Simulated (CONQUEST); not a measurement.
Runs of CONQUEST 1.3 on CsBr. It takes space group Fm-3m (No. 225, cubic). Conventional cell: a = 7.322 Å, b = 7.322 Å, c = 7.322 Å, α = 90.00°, β = 90.00°, γ = 90.00°. Cs (site symmetry m-3m) is surrounded by 6 Br at 3.66 Å. Br (site symmetry m-3m) has 6 Cs at 3.66 Å as nearest neighbours. The cell comes from a database or a generator and needn't be the stable form of this composition.

```tsv
task	level	potentials or basis	spin	fixed moment (μB)	cell	k mesh	smearing	mesh quality	gap on the mesh (eV)	pressure (GPa)	moment (μB)	largest force (eV/Å)
single point	revPBE	PseudoDojo NC PBEsol, SZ, grid cutoff 120 Ha	collinear, ferromagnetic start	0	atoms moved at random, drawn with an rms of 0.02 Å	4 × 4 × 3	fermi-dirac 0.027 eV	not flagged	-	1.0	0.00	0.03
single point	PBEint	PseudoDojo NC LDA, SZ, grid cutoff 80 Ha	off	-	edges of the box strained at random at fixed volume	3 × 4 × 3	fermi-dirac 0.027 eV	not flagged	3.45	-0.1	-	-
band structure	PBE	PseudoDojo NC PBE, DZ, grid cutoff 80 Ha	collinear, antiferromagnetic start	-	as given	4 × 4 × 3	methfessel-paxton of order 1 0.2 eV	not flagged	-	-	0.00	-
single point	PBE	PseudoDojo NC PBE, DZP, grid cutoff 120 Ha	off	-	atoms moved at random, drawn with an rms of 0.05 Å	5 × 5 × 4	fermi-dirac 0.05 eV	not flagged	4.36	0.2	-	0.03
single point	PBE	PseudoDojo NC PBE, DZP, grid cutoff 120 Ha	off	-	as given	5 × 5 × 4	fermi-dirac 0.05 eV	not flagged	4.36	0.1	-	-
single point	LDA-VWN	PseudoDojo NC LDA, SZ, grid cutoff 80 Ha	collinear, antiferromagnetic start	-	as given	4 × 4 × 3	methfessel-paxton of order 2 0.1 eV	not flagged	2.97	-1.5	0.00	-
single point	LDA-GTH	PseudoDojo NC LDA, SZP, grid cutoff 120 Ha	off	-	volume scaled by 0.96	5 × 5 × 3	methfessel-paxton of order 2 0.05 eV	not flagged	4.18	-1.3	-	-
single point	SOGGA	PseudoDojo NC LDA, DZP, grid cutoff 120 Ha	off	-	as given	4 × 4 × 3	fermi-dirac 0.05 eV	not flagged	(b)	(a)	-	-
```

Estimate the missing entries.

(a) -0.9; (b) 4.27.

Caveats: the basis of atomic orbitals isn't converged, which shifts pressures, moduli and gaps; spin-orbit coupling is left out, which moves the levels of the heavy elements (some runs); an odd mesh through Γ misses points on the zone boundary, where band edges often lie (some runs); the atomic basis is small (some runs); the potentials were made for another functional, which shifts forces and pressure (some runs); the box holds several primitive cells, so bands are folded and the points are those of the box's own zone (some runs); the total moment is fixed, so each spin has its own Fermi level (some runs).

A k mesh can miss the band edges, and the runs leave out spin-orbit coupling on Br, Cs.

Wall time of the runs: PBE band structure, 8.6 s; PBEint single point, 13 s; LDA-VWN single point, 26 s; revPBE single point, 33 s; LDA-GTH single point, 55 s; SOGGA single point, 82 s; PBE single point (2 runs), 1.7 to 2.4 min each. They ran on one thread of Intel Xeon Platinum 8488C (Sapphire Rapids). Launch command of the longest: `Conquest`. This isn't a like-for-like benchmark. The hosts were shared, so the times are rough.
